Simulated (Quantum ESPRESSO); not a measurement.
# WN2 (P-6m2) in Quantum ESPRESSO: a series of runs

The runs below take WN2 through phonons, with PBE.

Program: Quantum ESPRESSO 7.5. These are calculated values, not measurements. Logs are shortened: lines on timing, memory, paths and dates and some standing lists are left out, and cuts for length are marked.

## Step 1: The crystal as given

Symmetry: P-6m2, No. 187, hexagonal system. Conventional cell: a = 2.916 Å, b = 2.916 Å, c = 3.901 Å, α = 90.00°, β = 90.00°, γ = 120.00°. Around W (site symmetry -6m2) lie 6 N at 2.09 Å. N (site symmetry 3m) has 1 N at 1.42 Å as nearest neighbours.

The cell comes from a database or a generator and needn't be the stable form of this composition.

## Step 2: Phonons, PBE

Input file pw.in:

```
&CONTROL
  calculation = 'scf'
  prefix = 'pwscf'
  outdir = './tmp'
  pseudo_dir = './pseudo'
  tprnfor = .true.
  tstress = .true.
  disk_io = 'low'
/
&SYSTEM
  ibrav = 0
  celldm(1) = 8
  nat = 3
  ntyp = 2
  ecutwfc = 84
  nbnd = 19
  occupations = 'smearing'
  smearing = 'fd'
  degauss = 0.00367493
/
&ELECTRONS
  conv_thr = 6d-10
  electron_maxstep = 120
  mixing_beta = 0.5
/
ATOMIC_SPECIES
W    183.8400 W.upf
N     14.0070 N.upf
CELL_PARAMETERS alat
  0.6889024276299   0.0000000000000   0.0000000000000
 -0.3444512138031   0.5966070030421   0.0000000000000
  0.0000000000000   0.0000000000000   0.9215033852608
ATOMIC_POSITIONS crystal
W      0.6666666667    0.3333333333    0.5000000000
N      0.0000000000    0.0000000000    0.1817509600
N      0.0000000000    0.0000000000    0.8182490400
K_POINTS automatic
6 6 4 0 0 1
```

Input file relax.in:

```
&CONTROL
  calculation = 'vc-relax'
  prefix = 'pwscf'
  outdir = './tmp'
  pseudo_dir = './pseudo'
  tprnfor = .true.
  tstress = .true.
  disk_io = 'low'
  nstep = 40
  forc_conv_thr = 0.0001
  etot_conv_thr = 1d-06
/
&SYSTEM
  ibrav = 0
  celldm(1) = 8
  nat = 3
  ntyp = 2
  ecutwfc = 84
  nbnd = 19
  occupations = 'smearing'
  smearing = 'fd'
  degauss = 0.00367493
/
&ELECTRONS
  conv_thr = 6d-10
  electron_maxstep = 120
  mixing_beta = 0.5
/
&IONS
  ion_dynamics = 'bfgs'
/
&CELL
  cell_dynamics = 'bfgs'
  press = 0
  press_conv_thr = 0.2
/
ATOMIC_SPECIES
W    183.8400 W.upf
N     14.0070 N.upf
CELL_PARAMETERS alat
  0.6889024276299   0.0000000000000   0.0000000000000
 -0.3444512138031   0.5966070030421   0.0000000000000
  0.0000000000000   0.0000000000000   0.9215033852608
ATOMIC_POSITIONS crystal
W      0.6666666667    0.3333333333    0.5000000000
N      0.0000000000    0.0000000000    0.1817509600
N      0.0000000000    0.0000000000    0.8182490400
K_POINTS automatic
6 6 4 0 0 1
```

Input file gamma.in:

```
&CONTROL
  calculation = 'bands'
  prefix = 'pwscf'
  outdir = './tmp'
  pseudo_dir = './pseudo'
  disk_io = 'low'
  verbosity = 'high'
/
&SYSTEM
  ibrav = 0
  celldm(1) = 8
  nat = 3
  ntyp = 2
  ecutwfc = 84
  nbnd = 19
  occupations = 'smearing'
  smearing = 'fd'
  degauss = 0.00367493
/
&ELECTRONS
  conv_thr = 1d-08
  electron_maxstep = 120
  mixing_beta = 0.5
  diago_full_acc = .true.
  startingwfc = 'random'
/
ATOMIC_SPECIES
W    183.8400 W.upf
N     14.0070 N.upf
CELL_PARAMETERS alat
  0.6910657116358  -0.0000000000068   0.0000000000000
 -0.3455328558120   0.5984804619644   0.0000000000000
  0.0000000000000   0.0000000000000   0.9250103668055
ATOMIC_POSITIONS crystal
W      0.6666666667    0.3333333333    0.5000000000
N      0.0000000000    0.0000000000    0.1820369288
N      0.0000000000    0.0000000000    0.8179630712
K_POINTS crystal
1
0.0 0.0 0.0 1
```

Input file scf2.in:

```
&CONTROL
  calculation = 'scf'
  prefix = 'pwscf'
  outdir = './tmp'
  pseudo_dir = './pseudo'
  tprnfor = .true.
  tstress = .true.
  disk_io = 'low'
/
&SYSTEM
  ibrav = 0
  celldm(1) = 8
  nat = 3
  ntyp = 2
  ecutwfc = 84
  nbnd = 19
  occupations = 'fixed'
/
&ELECTRONS
  conv_thr = 1d-13
  electron_maxstep = 120
  mixing_beta = 0.5
  startingpot = 'file'
/
ATOMIC_SPECIES
W    183.8400 W.upf
N     14.0070 N.upf
CELL_PARAMETERS alat
  0.6910657116358  -0.0000000000068   0.0000000000000
 -0.3455328558120   0.5984804619644   0.0000000000000
  0.0000000000000   0.0000000000000   0.9250103668055
ATOMIC_POSITIONS crystal
W      0.6666666667    0.3333333333    0.5000000000
N      0.0000000000    0.0000000000    0.1820369288
N      0.0000000000    0.0000000000    0.8179630712
K_POINTS automatic
6 6 4 0 0 1
```

Input file ph.in:

```
phonons of WN2
&INPUTPH
  prefix = 'pwscf'
  outdir = './tmp'
  tr2_ph = 1d-18
  fildyn = 'dyn'
  niter_ph = 90
  alpha_mix(1) = 0.7
  epsil = .true.
/
0.0000000000 0.0000000000 0.0000000000
```

Input file dynmat.in:

```
&INPUT
  fildyn = 'dyn'
  asr = 'crystal'
  lperm = .true.
  filout = 'dynmat.disp'
  fileig = 'dynmat.eig'
/
```

Input file dynmat_lo.in:

```
&INPUT
  fildyn = 'dyn'
  asr = 'crystal'
  filout = 'dynmat_lo.disp'
  fileig = 'dynmat_lo.eig'
  q(1) = 0
  q(2) = 0
  q(3) = 1
/
```

Potentials or basis: PseudoDojo 0.4.1 SR PBE standard.

Launch:

```bash
> OMP_NUM_THREADS=1 pw.x -in pw.in > pw.out
> OMP_NUM_THREADS=1 pw.x -in relax.in > relax.out
> OMP_NUM_THREADS=1 pw.x -in gamma.in > gamma.out
> OMP_NUM_THREADS=1 pw.x -in scf2.in > scf2.out
> OMP_NUM_THREADS=1 ph.x -in ph.in > ph.out
> OMP_NUM_THREADS=1 dynmat.x -in dynmat.in > dynmat.out
> OMP_NUM_THREADS=1 dynmat.x -in dynmat_lo.in > dynmat_lo.out
```

pw.out:

```text
This program is part of the open-source Quantum ESPRESSO suite
     for quantum simulation of materials; please cite
         "P. Giannozzi et al., J. Phys.:Condens. Matter 21 395502 (2009);
         "P. Giannozzi et al., J. Phys.:Condens. Matter 29 465901 (2017);
         "P. Giannozzi et al., J. Chem. Phys. 152 154105 (2020);
     in publications or presentations arising from this work. More details at

     Message from routine setup:
     using ibrav=0 with symmetry is DISCOURAGED, use correct ibrav instead

     G-vector sticks info
     --------------------
     sticks:   dense  smooth     PW     G-vecs:    dense   smooth      PW
     Sum         703     703    211                20149    20149    3245

     Using Slab Decomposition

     bravais-lattice index     =            0
     lattice parameter (alat)  =       8.0000  a.u.
     unit-cell volume          =     193.9157 (a.u.)^3
     number of atoms/cell      =            3
     number of atomic types    =            2
     number of electrons       =        24.00
     number of Kohn-Sham states=           19
     kinetic-energy cutoff     =      84.0000  Ry
     charge density cutoff     =     336.0000  Ry
     scf convergence threshold =      6.0E-10
     mixing beta               =       0.5000
     number of iterations used =            8  plain     mixing
     Exchange-correlation= PBE
                           (   1   4   3   4   0   0   0)

     celldm(1)=   8.000000  celldm(2)=   0.000000  celldm(3)=   0.000000
     celldm(4)=   0.000000  celldm(5)=   0.000000  celldm(6)=   0.000000

     crystal axes: (cart. coord. in units of alat)
               a(1) = (   0.688902   0.000000   0.000000 )
               a(2) = (  -0.344451   0.596607   0.000000 )
               a(3) = (   0.000000   0.000000   0.921503 )

     reciprocal axes: (cart. coord. in units 2 pi/alat)
               b(1) = (  1.451584  0.838073 -0.000000 )
               b(2) = (  0.000000  1.676145  0.000000 )
               b(3) = (  0.000000 -0.000000  1.085183 )

     PseudoPot. # 1 for W  read from file:
     W.upf
     Pseudo is Norm-conserving + core correction, Zval = 14.0
     Generated using ONCVPSP code by D. R. Hamann
     Using radial grid of 1396 points,  8 beta functions with:
                l(1) =   0
                l(2) =   0
                l(3) =   1
                l(4) =   1
                l(5) =   2
                l(6) =   2
                l(7) =   3
                l(8) =   3

     PseudoPot. # 2 for N  read from file:
     N.upf
     Pseudo is Norm-conserving + core correction, Zval =  5.0
     Generated using ONCVPSP code by D. R. Hamann
     Using radial grid of 1058 points,  4 beta functions with:
                l(1) =   0
                l(2) =   0
                l(3) =   1
                l(4) =   1

     atomic species   valence    mass     pseudopotential
     W                14.00   183.84000     W ( 1.00)
     N                 5.00    14.00700     N ( 1.00)

     12 Sym. Ops. (no inversion) found

   Cartesian axes

     site n.     atom                  positions (alat units)
         1        W      tau(   1) = (   0.3444512   0.1988690   0.4607517  )
         2        N      tau(   2) = (   0.0000000   0.0000000   0.1674841  )
         3        N      tau(   3) = (   0.0000000   0.0000000   0.7540193  )

     number of k points=    14  Fermi-Dirac smearing, width (Ry)=  0.0037
                       cart. coord. in units 2pi/alat
        k(    1) = (   0.0000000   0.0000000   0.1356479), wk =   0.0277778
        k(    2) = (   0.0000000   0.0000000   0.4069437), wk =   0.0277778
        k(    3) = (   0.0000000   0.2793575   0.1356479), wk =   0.1666667
        k(    4) = (   0.0000000   0.2793575   0.4069437), wk =   0.1666667
        k(    5) = (   0.0000000   0.5587151   0.1356479), wk =   0.1666667
        k(    6) = (   0.0000000   0.5587151   0.4069437), wk =   0.1666667
        k(    7) = (   0.0000000  -0.8380726   0.1356479), wk =   0.0833333
        k(    8) = (   0.0000000  -0.8380726   0.4069437), wk =   0.0833333
        k(    9) = (   0.2419307   0.4190363   0.1356479), wk =   0.1666667
        k(   10) = (   0.2419307   0.4190363   0.4069437), wk =   0.1666667
        k(   11) = (   0.2419307   0.6983939   0.1356479), wk =   0.3333333
        k(   12) = (   0.2419307   0.6983939   0.4069437), wk =   0.3333333
        k(   13) = (   0.4838615   0.8380726   0.1356479), wk =   0.0555556
        k(   14) = (   0.4838615   0.8380726   0.4069437), wk =   0.0555556

     Dense  grid:    20149 G-vectors     FFT dimensions: (  36,  36,  45)

     Initial potential from superposition of free atoms

     starting charge      23.9995, renormalised to      24.0000
     Starting wfcs are   18 randomized atomic wfcs +    1 random wfcs

     Self-consistent Calculation

     iteration #  1     ecut=    84.00 Ry     beta= 0.50
     Davidson diagonalization with overlap
     ethr =  1.00E-02,  avg # of iterations =  5.1

     total energy              =    -193.06472858 Ry
     estimated scf accuracy    <       0.52760671 Ry

     iteration #  2     ecut=    84.00 Ry     beta= 0.50
     Davidson diagonalization with overlap
     ethr =  2.20E-03,  avg # of iterations =  2.0

     total energy              =    -193.15911137 Ry
     estimated scf accuracy    <       0.51770373 Ry

     iteration #  3     ecut=    84.00 Ry     beta= 0.50
     Davidson diagonalization with overlap
     ethr =  2.16E-03,  avg # of iterations =  1.3

     total energy              =    -193.25897399 Ry
     estimated scf accuracy    <       0.01081334 Ry

     iteration #  4     ecut=    84.00 Ry     beta= 0.50
     Davidson diagonalization with overlap
     ethr =  4.51E-05,  avg # of iterations =  2.7

     total energy              =    -193.26084405 Ry
     estimated scf accuracy    <       0.00092395 Ry

     iteration #  5     ecut=    84.00 Ry     beta= 0.50
     Davidson diagonalization with overlap
     ethr =  3.85E-06,  avg # of iterations =  4.9

     total energy              =    -193.26095017 Ry
     estimated scf accuracy    <       0.00004120 Ry

     iteration #  6     ecut=    84.00 Ry     beta= 0.50
     Davidson diagonalization with overlap
     ethr =  1.72E-07,  avg # of iterations =  2.7

     total energy              =    -193.26096146 Ry
     estimated scf accuracy    <       0.00000347 Ry

     iteration #  7     ecut=    84.00 Ry     beta= 0.50
     Davidson diagonalization with overlap
     ethr =  1.45E-08,  avg # of iterations =  2.0

     total energy              =    -193.26096215 Ry
     estimated scf accuracy    <       0.00000012 Ry

     iteration #  8     ecut=    84.00 Ry     beta= 0.50
     Davidson diagonalization with overlap
     ethr =  5.14E-10,  avg # of iterations =  3.2

     total energy              =    -193.26096221 Ry
     estimated scf accuracy    <       0.00000004 Ry

     iteration #  9     ecut=    84.00 Ry     beta= 0.50
     Davidson diagonalization with overlap
     ethr =  1.55E-10,  avg # of iterations =  1.7

     End of self-consistent calculation

          k = 0.0000 0.0000 0.1356 (  2499 PWs)   bands (ev):

   -57.1556 -21.3656 -21.1385 -21.1385  -2.9555   4.4785   7.7397  11.6420
    11.6420  15.1992  15.1992  16.3914  19.3289  19.3289  21.2444  21.8997
    21.8997  25.9333  29.8903

          k = 0.0000 0.0000 0.4069 (  2488 PWs)   bands (ev):

   -57.1554 -21.3923 -21.1375 -21.1375  -2.2484   2.1576  10.9949  12.2832
    12.2832  13.7354  13.7354  15.0549  20.1374  20.1374  22.0921  22.0921
    22.1124  24.6648  26.5565

          k = 0.0000 0.2794 0.1356 (  2519 PWs)   bands (ev):

   -57.1412 -21.3573 -21.3254 -21.1864  -2.6429   4.5664   7.8654  10.6838
    11.9213  14.7947  14.8441  15.9710  19.4768  19.6804  21.7450  22.6920
    23.1782  26.3669  30.0963

          k = 0.0000 0.2794 0.4069 (  2497 PWs)   bands (ev):

   -57.1409 -21.3555 -21.3491 -21.1852  -2.1119   2.6257  10.5565  11.5534
    12.0934  13.1687  14.1025  15.3909  20.4109  20.6128  21.1656  22.1454
    23.8105  26.1150  27.1287

          k = 0.0000 0.5587 0.1356 (  2526 PWs)   bands (ev):

   -57.1122 -21.7743 -21.2809 -21.2443  -2.0085   4.5009   8.0467   9.4822
    12.1983  14.3386  14.3981  15.5111  20.2608  20.3056  22.2772  24.0483
    25.6189  27.4763  29.2479

          k = 0.0000 0.5587 0.4069 (  2521 PWs)   bands (ev):

   -57.1120 -21.7701 -21.2793 -21.2632  -1.8523   3.4742   9.5938  10.5858
    11.4771  12.6994  15.4088  16.0068  19.9725  21.0826  21.6340  22.6147
    24.8736  28.1116  29.2077

          k = 0.0000-0.8381 0.1356 (  2510 PWs)   bands (ev):

   -57.0977 -21.9737 -21.3274 -21.2032  -1.6804   4.3915   7.9028   9.1512
    12.1742  14.3288  14.3560  15.4204  20.8975  21.0853  22.8369  24.6154
    25.9918  26.7829  30.0080

          k = 0.0000-0.8381 0.4069 (  2530 PWs)   bands (ev):

   -57.0974 -21.9687 -21.3257 -21.2195  -1.7256   3.8219   9.1096  10.2522
    11.1780  12.9157  15.6100  16.1921  21.3318  21.3416  22.0869  22.8572
    23.3988  27.8540  30.8472

          k = 0.2419 0.4190 0.1356 (  2517 PWs)   bands (ev):

   -57.1195 -21.6329 -21.2994 -21.2647  -2.1683   4.5668   8.1524   9.7414
    11.9166  13.7104  14.9819  15.9042  19.7221  20.4002  21.8571  23.8265
    25.3410  27.1529  29.6165

          k = 0.2419 0.4190 0.4069 (  2527 PWs)   bands (ev):

   -57.1192 -21.6293 -21.2978 -21.2850  -1.9141   3.3021  10.0846  10.4488
    11.7002  12.7132  14.9756  16.0410  19.6752  21.1087  21.4081  22.5535
    25.1338  27.7240  28.5251

          k = 0.2419 0.6984 0.1356 (  2520 PWs)   bands (ev):

   -57.0977 -21.8717 -21.4387 -21.2033  -1.6794   4.4791   8.3001   9.2812
    11.3245  13.0776  15.4391  16.0209  19.8904  21.4485  22.4814  24.7672
    26.3814  27.9776  29.9569

          k = 0.2419 0.6984 0.4069 (  2528 PWs)   bands (ev):

   -57.0975 -21.8671 -21.4365 -21.2196  -1.7167   3.9152   9.2738  10.0422
    11.1844  12.9843  15.4505  16.4963  19.3996  21.3115  22.3161  22.7979
    25.1501  28.5867  30.2771

          k = 0.4839 0.8381 0.1356 (  2544 PWs)   bands (ev):

   -57.0904 -21.7749 -21.6673 -21.1827  -1.5118   4.5136   8.6212   9.8068
    10.0815  12.3076  16.3605  16.4716  18.9964  21.5391  22.9176  25.0273
    27.2670  28.9888  29.8584

          k = 0.4839 0.8381 0.4069 (  2514 PWs)   bands (ev):

   -57.0902 -21.7702 -21.6647 -21.1978  -1.6416   4.1739   8.9979   9.9456
    11.0592  13.7868  14.4661  17.2928  19.3868  19.6205  22.6264  23.2499
    26.7208  29.4878  29.5092

     the Fermi energy is    18.1440 ev

!    total energy              =    -193.26096221 Ry
     estimated scf accuracy    <          1.3E-10 Ry
     smearing contrib. (-TS)   =      -0.00000000 Ry
     internal energy E=F+TS    =    -193.26096221 Ry

     The total energy is F=E-TS. E is the sum of the following terms:
     one-electron contribution =     -23.59662870 Ry
     hartree contribution      =      26.77013984 Ry
     xc contribution           =     -45.41403770 Ry
     ewald contribution        =    -151.02043565 Ry

     convergence has been achieved in   9 iterations

     Forces acting on atoms (cartesian axes, Ry/au):

     atom    1 type  1   force =     0.00000000    0.00000000    0.00000000
     atom    2 type  2   force =     0.00000000    0.00000000    0.00128435
     atom    3 type  2   force =    -0.00000000   -0.00000000   -0.00128435

     Total force =     0.001816     Total SCF correction =     0.000005

     Computing stress (Cartesian axis) and pressure

          total   stress  (Ry/bohr**3)                   (kbar)     P=       37.36
   0.00021145  -0.00000000   0.00000000           31.11       -0.00        0.00
  -0.00000000   0.00021145   0.00000000           -0.00       31.11        0.00
   0.00000000  -0.00000000   0.00033911            0.00       -0.00       49.88

=------------------------------------------------------------------------------=
   JOB DONE.
=------------------------------------------------------------------------------=
```

Run time: 7.6 min. Hardware: 1 thread of Intel Xeon Platinum 8259CL at 2.50GHz (Skylake/Cascade Lake), shared host; peak memory 0.08 GiB.

What came out:

```
Free energy                                             : -2629.4529 eV
Relaxed volume                                          : 9.68 Å³/atom
Relaxed cell                                            : a = 2.926 Å, b = 2.926 Å, c = 3.916 Å, α = 90.00°, β = 90.00°, γ = 120.00°
Space group after relaxing (to 0.05 Å)                  : P-6m2 (No. 187)
Pressure after relaxing                                 : 0.0 GPa
Electronic dielectric tensor (diagonal)                 : 14.85, 14.85, 10.95
Born charges (mean of the diagonal)                     : W +0.23; N -0.11 e
Highest phonon frequency at Γ, LO-TO splitting left out : 1037 cm⁻¹
Static dielectric tensor (diagonal)                     : 14.92, 14.92, 10.97
```

Forces in eV/Å, atoms in the order of the input:
```
W    0.000  0.000  0.000
N    0.000  0.000  0.002
N    0.000  0.000 -0.002
```

Step by step:
```
step  energy change (eV)  largest force (eV/Å)  pressure (GPa)  volume (Å³)
   1              0.0000                0.0330            3.74        28.74
   2             -0.0003                0.0312           -3.37        29.29
   3             -0.0035                0.0048           -0.05        29.03
   4             -0.0035                0.0024            0.00        29.03
```

Final structure:
```
CELL_PARAMETERS angstrom
2.92557 0.00000 0.00000
-1.46278 2.53362 0.00000
0.00000 0.00000 3.91596
ATOMIC_POSITIONS crystal
W 0.66667 0.33333 0.50000
N 0.00000 0.00000 0.18204
N 0.00000 0.00000 0.81796
```

Phonon frequencies in cm⁻¹ (negative: imaginary):
```
              q point                      frequencies
(0.000, 0.000, 0.000)  -1 1 1 547 547 626 626 728 1037
```

Electronic dielectric tensor:
```
14.85  0.00  0.00
 0.00 14.85  0.00
 0.00  0.00 10.95
```

Born effective charge tensors (e):
atom 1, W
```
 0.54  0.00  0.00
 0.00  0.54  0.00
 0.00  0.00 -0.40
```
atom 2, N
```
-0.27  0.00  0.00
 0.00 -0.27  0.00
 0.00  0.00  0.20
```
atom 3, N
```
-0.27  0.00  0.00
 0.00 -0.27  0.00
 0.00  0.00  0.20
```

Optical modes at Γ, degenerate ones joined, polar ones without the macroscopic field:
| cm⁻¹ | components | symmetry | active in | IR intensity, summed ((D/Å)²/amu) |
| --- | --- | --- | --- | --- |
| 547 | 2 | E' | IR and Raman | 0.56 |
| 626 | 2 | E'' | Raman | 0.00 |
| 728 | 1 | A''2 | IR | 0.15 |
| 1037 | 1 | A'1 | Raman | 0.00 |

Static dielectric tensor, electrons and zone-centre modes:
```
14.92  0.00  0.00
 0.00 14.92  0.00
 0.00  0.00 10.97
```

Caveat: the mesh is thin for the dielectric tensor, Born charges and intensities, which usually come out too large.

[end of part 1 of 3]
